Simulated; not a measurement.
## TlF, one cell by several methods

```
Tl F
1.0
    -1.88550    1.88550    3.05750
     1.88550   -1.88550    3.05750
     1.88550    1.88550   -3.05750
Tl F
1 1
Direct
  0.00000 0.00000 0.00000
  0.50000 0.50000 0.00000
```

Atoms are numbered in the order listed.

The cell is COD entry 1542071, as deposited and not checked against the literature; nothing was relaxed.

Spin–orbit coupling is left out, though it moves levels of the heavy atoms by tenths of an eV or more.

Levels of theory: DFT, LDA, PAW with the program's default frozen-core files, scalar-relativistic; DFT, LDA, all-electron PAW with datasets made for the crystal, scalar-relativistic; DFT, LDA, all-electron LAPW, scalar-relativistic.

For PAW: a Γ-centred 10×10×10 k mesh, Fermi–Dirac smearing of 0.02 eV, cutoff 420 eV, no spin polarisation; the PAW files were made with PBE, and the program remakes their frozen cores for this functional. The crystal-made all-electron datasets (AE datasets) take a cutoff of 260 eV at this cell. LAPW targets a basis error of 0.25 meV/atom. The runs share mesh, smearing and spin set-up. Plane-wave (PAW) pressures include the program's estimate of the Pulay term.

Stress and pressure are positive in compression.

No spin–orbit coupling: at heavy atoms the gradients can be off by tens of per cent for that reason.

Levels count from the top of the valence band.

| quantity | PAW | AE datasets | LAPW |
| --- | --- | --- | --- |
| pressure (GPa) | -2.24 | -2.24 | -2.24 |
| stress xx (GPa) | -1.20 | -1.21 | -1.21 |
| stress zz (GPa) | -4.31 | -4.29 | -4.29 |
| band gap (eV) | 1.826 | 1.820 | 1.820 |
| highest filled level at P (eV) | -1.448 | -1.449 | -1.449 |
| lowest empty level at P (eV) | 4.936 | 4.933 | 4.933 |
| highest filled level at N (eV) | 0.000 | 0.000 | 0.000 |
| lowest empty level at N (eV) | 1.826 | 1.820 | 1.820 |
| highest filled level at S (eV) | -0.696 | -0.697 | -0.697 |
| lowest empty level at S (eV) | 3.523 | 3.522 | 3.522 |
| field gradient Vzz at Tl1 (10²¹ V/m²) | 15.07 | 15.64 | – |
| field gradient Vzz at F2 (10²¹ V/m²) | -0.21 | -0.21 | – |

PAW's pressure differs from the LAPW value by about 0.01 GPa or less.

Run times: 3 timed runs behind this (inputs of 2 atoms) took 15 to 46 s of wall time each, on one thread of Arm Neoverse V2. Launch command: `dft run input.yaml --threads 1 --pin off --max-ram 3072MiB --backend cpu --events-out ev --progress --plain --runs-dir out`. The hosts were shared with other jobs. The program was a development build.
